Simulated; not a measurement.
# Energy landscape near a SnPd$_{3}$ structure

Method: DFT PBE, scalar-relativistic, plane waves, PAW.

Settings: cutoff 420 eV, Γ-centred mesh 10×10×10 on the computed 4-atom cell, Gaussian smearing of 0.10 eV; no spin polarisation.

Reference cell:

```
Sn Pd
1.0
     3.96700    0.00000    0.00000
     0.00000    3.96700    0.00000
     0.00000    0.00000    3.96700
Sn Pd
1 3
Direct
  0.00000 0.00000 0.00000
  0.50000 0.50000 0.00000
  0.00000 0.50000 0.50000
  0.50000 0.00000 0.50000
```

Each variant moves atoms of this cell by the vectors given, if any (Å), and then applies a symmetric strain (tensor components, Cartesian axes). The reference cell isn't relaxed at this level. Energies are per atom at zero smearing, counted from the lowest variant. Pressure is positive in compression.

1. strain (xx yy zz yz xz xy, %) 2.07 2.07 3.57 0.00 0.00 0.00
2. strain (xx yy zz yz xz xy, %) 1.06 1.06 1.06 0.00 0.00 0.00
3. no strain; moves: Sn1 (0.045, 0.000, 0.000)
4. strain (xx yy zz yz xz xy, %) 2.87 2.87 2.87 0.00 0.00 0.00

```
result  ΔE (meV/atom) P (GPa) largest force (eV/Å)
     A           21.5     9.46                  0.28
     B            2.9    -4.21                  0.00
     C            0.0     3.60                  0.00
     D            0.1    -3.06                  0.00
```

(1) Which variant gave which result?

Answers

(1) A is 3, B is 4, C is 2, D is 1. The pressure falls as the cell grows: from the smallest volume to the largest the variants are 3, 2, 1, 4.

Cost: 4 timed runs behind this (PBE single point; inputs of 4 atoms) took 14 to 41 s of wall time each, on one thread (processor not recorded). Launch command: `dft run input.yaml --threads 1 --pin off --max-ram 1331MiB --backend cpu --events-out ev --progress --plain --runs-dir out`. The program was a development build.
